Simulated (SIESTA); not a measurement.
# Mo2C under changes of volume

One of the cells (12.757 Å³/atom); the others are scaled copies at fixed shape and fractional positions:

```xyz
3
Lattice="3.0763 0.0000 0.0000 -1.5381 2.6641 0.0000 0.0000 0.0000 4.6697" Properties=species:S:1:pos:R:3 pbc="T T T"
Mo    1.5381    0.8880    3.5033
Mo    0.0000    1.7761    1.1663
C     0.0000    0.0000    2.3348
```

The cell comes from a database or a generator and needn't be the stable form of this composition.

| Item | Value |
| --- | --- |
| Program | SIESTA 5.4.2 |
| Functional | PBEsol |
| Potentials or basis | PseudoDojo 0.4 standard (PBEsol files) |
| Basis | DZP (energy shift 0.003 Ry; two zetas on semicore shells) |
| Grid cutoff | 800 Ry |
| Energy shift | 0.003 Ry |
| k mesh | 10 × 10 × 6 |
| Occupations | fermi-dirac, width 0.05 eV |
| Spin | no spin polarisation |

| volume (Å³/atom) | energy over the lowest point (meV/atom) | pressure (GPa) | largest force (eV/Å) |
| --- | --- | --- | --- |
| 11.757 | ? | ? | ? |
| 12.007 | 12.33 | 11.6 | 0.835 |
| 12.257 | 0.00 | 4.4 | 0.580 |
| 12.757 | 6.00 | -7.8 | 0.125 |
| 13.007 | 22.37 | -13.0 | 0.078 |
| 13.257 | 46.47 | -17.7 | 0.269 |

Task: What does the run at 11.757 Å³/atom give?

Result: Energy over the lowest point 36.61 meV/atom; pressure 19.7 GPa; largest force 1.112 eV/Å.

Worked out: A Birch-Murnaghan fit of order 3 (a polynomial in V^(-2/3)) to the other rows has its minimum at 12.43 Å³/atom with B0 = V·E''(V) = 314 GPa and B' = 4.2 at fixed shape and positions, which overstates the stiffness. It gives 36.40 meV/atom at 11.757 Å³/atom, against the run's 36.61, and -dE/dV = 19.5 GPa, against 19.7.

Energies are extrapolated to zero smearing.

Caveats: the basis of atomic orbitals isn't converged, which shifts pressures, moduli and gaps; forces of over 1 eV/Å show positions far from the minimum, so gaps and moduli don't describe the material at rest (some runs).

Run times: 6 timed runs behind this (PBEsol single point; inputs of 3 atoms) needed 2.1 to 2.5 min of wall time each (median 2.2 min), on one thread of Arm Neoverse V1. Launch command of the longest: `siesta Mo2C.fdf > Mo2C.out 2>&1`. The hosts were shared, so the times are rough.
